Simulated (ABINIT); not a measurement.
The system is ScS.

```
Sc S
1.0
     0.00000    2.58300    2.58300
     2.58300    0.00000    2.58300
     2.58300    2.58300    0.00000
Sc S
1 1
Cartesian
  2.5830 2.5830 2.5830
  0.0000 0.0000 0.0000
```

Program: ABINIT 10.8.3 (patched build). Alike in all runs: task band structure; level r2SCAN; no spin polarisation; cell as given; k mesh 9 × 9 × 9; smearing fermi-dirac 0.05 eV. Hardware: 4 MPI ranks on Arm Neoverse V2, with other jobs on the host.

Order these runs on this cell by their wall time, lowest first.
A. potentials or basis JTH PAW PBE v2.0; cutoff (eV) 653; fine-grid cutoff 1251.72 eV
B. potentials or basis PseudoDojo NC SR PBE v0.4.1 standard; cutoff (eV) 1279
C. potentials or basis unnamed-code NC r2SCAN; cutoff (eV) 1524

A (92 s), B (450 s), C (920 s).

Caveats: a meta-GGA on potentials with a model core is unreliable (some runs).
